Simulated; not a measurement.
**ScPt3: enthalpy against pressure**

ScPt3, Pm-3m, a = 3.951 Å. The structure is a COD entry; whether it is the stable form wasn't checked. The program: PBEsol, PAW, 420 eV, Γ-centred 10×10×10 mesh on 4 atoms, Gaussian smearing 0.10 eV; no spin polarisation. Cell and atoms are relaxed at each pressure, and no other structure is tried, so the rows at high pressure may lie past a change of phase. y is the enthalpy over the state at zero pressure; there V0 = 15.424 Å³/atom. The pressures are the targets, met within 0.02 GPa.

```
P (GPa) y (eV/atom)
   -2.0      -0.1934
    0.0       0.0000
    2.0       0.1917
    5.0            ?
   10.0       0.9432
   20.0       1.8528
   40.0       3.5963
```

**Question.** Fit y = c1 P + c2 P² + c3 P³ to the other rows, say what c1 and c2 mean, and predict the missing value.

**Answer.** Least squares on the rows shown. y = 0.096235 P − 0.00020147 P² + 1.0822×10⁻⁶ P³. Since dH/dP = V, c1 is V0: 0.096235 eV/GPa × 160.2 = 15.417 Å³ against 15.424; c2 = −V0/(2B0) gives B0 = 239 GPa, where a Birch–Murnaghan fit to the volumes of the same runs (not shown) gives 229 GPa: a cubic over this range folds the higher terms into c2. At P = 5.0 the fit asked for gives 0.4763 eV/atom. The run gave 0.4762 eV/atom, so the fit is 0.0001 eV/atom too high, within twice the rms miss on the fitted rows (0.00007 eV/atom).

The mesh isn't the same in all rows (10×10×10, 12×12×12). Spin–orbit coupling is left out, which can shift energies with elements as heavy as these.

Cost: 7 of the runs behind this (inputs of 4 atoms) took 6.6 to 34 s of wall time each (median 9.2 s), on one thread of AMD EPYC 9R45 (Zen 5) or Arm Neoverse V1. Among them: PBEsol cell relaxation, 34 s. Launch command of the longest: `dft run input.yaml --threads 1 --pin off --max-ram 3072MiB --backend cpu --events-out ev --progress --plain --runs-dir out`. The hosts were shared, and the program was a development build.
